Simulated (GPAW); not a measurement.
# Sb (R-3m) in GPAW: settings compared, part 2 of 2

GPAW 26.7.0.

### Step 4. Relaxation of cell and atoms, PBE+D4, target pressure 2 GPa, at which the enthalpy is minimised

Input file run.py:

```python
from ase import Atoms
from ase.calculators.mixing import SumCalculator
from ase.filters import FrechetCellFilter
from ase.io import write
from ase.optimize import LBFGS
from ase.units import GPa
from dftd4.ase import DFTD4
from gpaw import GPAW, PW

atoms = Atoms(['Sb', 'Sb'],
              cell=[[2.1542, 1.2437279499, 3.758],
                    [-2.1542, 1.2437279499, 3.758],
                    [0.0, -2.4874558998, 3.758]],
              scaled_positions=[[0.76651, 0.76651, 0.76651],
                                [0.23349, 0.23349, 0.23349]],
              pbc=True)

calc = GPAW(mode=PW(600),
            xc='PBE',
            kpts={'size': (5, 5, 5), 'gamma': True},
            occupations={'name': 'fermi-dirac', 'width': 0.05},
            nbands=25,
            convergence={'density': 1e-05, 'energy': 1e-05},
            maxiter=150,
            txt='gpaw.txt')
atoms.calc = SumCalculator([calc, DFTD4(method='pbe')])
opt = LBFGS(FrechetCellFilter(atoms, scalar_pressure=2 * GPa), trajectory='relax.traj', logfile='-')
done = opt.run(fmax=0.02, steps=40)
calc.write('gs.gpw')
write('result.traj', atoms)
print('Converged:', done)
print('Cell:', atoms.cell.cellpar().round(4))
print('Volume:', round(atoms.get_volume(), 4))
print(atoms.get_scaled_positions().round(5))
```

Potentials or basis: GPAW PAW data sets (gpaw-data 1.2.1), pw.

Started as:

```
$ OMP_NUM_THREADS=1 python run.py
```

gpaw.txt:

```text
__  _  _
 | _ |_)|_||  |
 |__||  | ||/\| - 26.7.0

Input parameters:
  mode=PW(ecut=600.0),
  convergence={'density': 1e-05, 'energy': 1e-05},
  kpts=MonkhorstPack(size=(5, 5, 5), gamma=True),
  maxiter=150,
  nbands=25,
  occupations=Occupations(name='fermi-dirac', width=0.05),
  xc=XC(name='PBE')

Diagonalizing LCAO Hamiltonian
Converting LCAO to pw mode

       Sb

       Sb

Atoms  # Å, Bohr magnetons
|   | symbol |         x |         y |        z |    initial magnetic moments |
|---|--------|-----------|-----------|----------|-----------------------------|
| 0 |     Sb |  0.000000 | -0.000000 | 8.641634 | ( 0.0000,  0.0000,  0.0000) |
| 1 |     Sb | -0.000000 | -0.000000 | 2.632366 | ( 0.0000,  0.0000,  0.0000) |
[... 843 lines left out ...]
Stress tensor  # eV/Ang^3
|         x |         y |         z |
|-----------|-----------|-----------|
| -0.034562 | -0.000000 | -0.000000 |
| -0.000000 | -0.034562 | -0.000000 |
| -0.000000 | -0.000000 | -0.027288 |

Forces  # eV/Ang
|       x |        y |        z |
|---------|----------|----------|
| 0.00000 |  0.00000 | -0.18320 |  # Sb   0
| 0.00000 | -0.00000 |  0.18320 |  # Sb   1

Interpolating wave functions to new cell

       Sb

       Sb

Atoms  # Å, Bohr magnetons
|   | symbol |        x |         y |        z |    initial magnetic moments |
|---|--------|----------|-----------|----------|-----------------------------|
| 0 |     Sb | 0.000000 | -0.000000 | 8.289592 | ( 0.0000,  0.0000,  0.0000) |
| 1 |     Sb | 0.000000 | -0.000000 | 2.566826 | ( 0.0000,  0.0000,  0.0000) |
[... 625 lines left out ...]
Stress tensor  # eV/Ang^3
|         x |         y |         z |
|-----------|-----------|-----------|
| -0.030683 | -0.000000 | -0.000000 |
| -0.000000 | -0.030683 | -0.000000 |
| -0.000000 | -0.000000 | -0.029145 |

Forces  # eV/Ang
|       x |        y |        z |
|---------|----------|----------|
| 0.00000 | -0.00000 |  0.04063 |  # Sb   0
| 0.00000 |  0.00000 | -0.04063 |  # Sb   1

Interpolating wave functions to new cell

       Sb

       Sb

Atoms  # Å, Bohr magnetons
|   | symbol |        x |         y |        z |    initial magnetic moments |
|---|--------|----------|-----------|----------|-----------------------------|
| 0 |     Sb | 0.000000 | -0.000000 | 8.247648 | ( 0.0000,  0.0000,  0.0000) |
| 1 |     Sb | 0.000000 | -0.000000 | 2.554896 | ( 0.0000,  0.0000,  0.0000) |
[... 415 lines left out ...]
Forces  # eV/Ang
|        x |        y |        z |
|----------|----------|----------|
|  0.00000 | -0.00000 |  0.00697 |  # Sb   0
| -0.00000 |  0.00000 | -0.00697 |  # Sb   1

# Writing to gs.gpw (mode='')
```

stdout:

```text
Step          Energy          fmax
LBFGS:    0       -9.110057        0.577319
LBFGS:    1       -9.117690        0.477509
LBFGS:    2       -9.130521        0.197465
LBFGS:    3       -9.132083        0.175166
LBFGS:    4       -9.138701        0.055292
LBFGS:    5       -9.138867        0.046145
LBFGS:    6       -9.139155        0.043090
LBFGS:    7       -9.139416        0.032786
LBFGS:    8       -9.139588        0.010906
Converged: True
Cell: [ 4.3669  4.3669  4.3669 58.8576 58.8576 58.8576]
Volume: 57.3495
[[0.7637 0.7637 0.7637]
 [0.2363 0.2363 0.2363]]
```

What came out:

```yaml
Free_energy: -9.8562 eV
Relaxed_volume: 28.67 Å³/atom
Relaxed_cell: a = 4.367 Å, b = 4.367 Å, c = 4.367 Å, α = 58.86°, β = 58.86°, γ = 58.86°
Space_group_after_relaxing_to_0.05_Å: R-3m (No. 166)
Energy_change_on_relaxing_the_enthalpy_is_what_falls: +4.3 meV/atom
Ionic_steps: 9
Pressure_after_relaxing: 1.9 GPa
Largest_force_after_relaxing: 0.011 eV/Å
Band_gap_on_the_k_mesh: 0.33 eV, indirect (least direct gap 0.53 eV)
Dispersion_energy_per_atom: -0.537 eV
```

Forces on the atoms (eV/Å):
```
Sb   0.000  0.000  0.011
Sb   0.000  0.000 -0.011
```

Step by step:
```tsv
step	energy change (eV)	largest force (eV/Å)	pressure (GPa)	volume (Å³)
1	0.0000	0.0191	-0.33	60.41
2	-0.0006	0.0646	0.21	59.85
3	0.0118	0.2015	2.28	57.82
4	0.0114	0.1791	2.29	57.73
5	0.0112	0.0238	2.13	57.22
6	0.0105	0.0353	2.04	57.27
7	0.0096	0.0449	1.94	57.31
8	0.0089	0.0342	1.91	57.35
9	0.0087	0.0114	1.95	57.35
```

Final structure:
```cif
data_structure
_symmetry_space_group_name_H-M 'P 1'
_symmetry_Int_Tables_number 1
_cell_length_a 4.3669
_cell_length_b 4.3669
_cell_length_c 4.3669
_cell_angle_alpha 58.858
_cell_angle_beta 58.858
_cell_angle_gamma 58.858
_cell_volume 57.35
loop_
_atom_site_label
_atom_site_type_symbol
_atom_site_fract_x
_atom_site_fract_y
_atom_site_fract_z
_atom_site_occupancy
Sb1 Sb 0.76370 0.76370 0.76370 1
Sb2 Sb 0.23630 0.23630 0.23630 1
```

Levels at points of the mesh, in eV from the valence-band top:
| k point | band 13 | band 14 | band 15 | band 16 | band 17 | band 18 |
| --- | --- | --- | --- | --- | --- | --- |
| (0.00, 0.00, 0.00) | -1.74 | -1.74 | -1.74 | 2.65 | 3.13 | 3.13 |

Caveat: the real-space grid changes only in steps as the cell moves; spin-orbit coupling is left out, which moves the levels of the heavy elements; an odd mesh through Γ misses points on the zone boundary, where band edges often lie. PBE gaps usually lie below the measured ones, often by a third to a half.
